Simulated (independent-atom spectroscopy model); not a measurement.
# AlTlF₄: neutron scattering length density

Material: AlTlF₄, density 5.976 g/cm³ (from a cell in the Crystallography Open Database). Computed from tabulated neutron scattering lengths and cross sections; absorption goes as the wavelength, and magnetic scattering is left out.

Wavelength 2.5 Å.

* Scattering length density: 4.08 × 10⁻⁶ Å⁻²
* Critical q: 0.0143 Å⁻¹
* Absorption coefficient: 0.0602 cm⁻¹
* Incoherent coefficient: 0.00259 cm⁻¹
* N × coherent cross section (no crystal structure): 0.319 cm⁻¹
* 1/e length, absorption and incoherent: 159 mm
* X-ray scattering length density at Cu Kα (rₑNΣf₁, Henke): 41.8 × 10⁻⁶ Å⁻²
